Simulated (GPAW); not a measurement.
Crystal: Pb.

```
CELL_PARAMETERS angstrom
3.48000 0.00000 0.00000
-1.74000 3.01377 0.00000
0.00000 0.00000 5.59000
ATOMIC_POSITIONS crystal
Pb 0.66667 0.33333 0.75000
Pb 0.33333 0.66667 0.25000
```

This isn't the form of Pb at room conditions, which is fcc.

* Program: GPAW 26.7.0
* Task: relaxation of cell and atoms
* Functional: PBEsol
* Potentials or basis: PAW data sets generated in the run's folder for this functional
* Cutoff: 600 eV
* Basis: pw
* k mesh: 9 × 9 × 5
* Occupations: fermi-dirac, width 0.05 eV
* Spin: no spin polarisation

At the start: pressure 0.7 GPa; volume 29.31 Å³/atom.

**Question.** How do energy, volume and symmetry change on relaxing?

**Answer.** Over 5 steps the energy falls by 14.6 meV/atom and the volume is 29.64 Å³/atom (+1.1 %); space group P6_3/mmc (No. 194, to 0.05 Å).

Step by step:
```tsv
step	energy change (eV)	largest force (eV/Å)	pressure (GPa)	volume (Å³)
1	0.0000	0.0000	0.75	58.63
2	-0.0056	0.0000	0.55	58.80
3	-0.0272	0.0001	-0.69	60.14
4	-0.0279	0.0000	-0.56	59.98
5	-0.0293	0.0000	0.02	59.27
```

Final structure:
```xyz
2
Lattice="3.4251 0.0000 0.0000 -1.7126 2.9662 0.0000 0.0000 0.0000 5.8339" Properties=species:S:1:pos:R:3 pbc="T T T"
Pb    1.7126    0.9887    4.3754
Pb    0.0000    1.9775    1.4585
```

Caveat: the real-space grid changes only in steps as the cell moves.

Timing: the PBEsol cell relaxation behind this (2 atoms in its input) took 1.8 min (wall time) on one thread of Intel Xeon 6975P-C (Granite Rapids). The host was shared, so the time is rough.
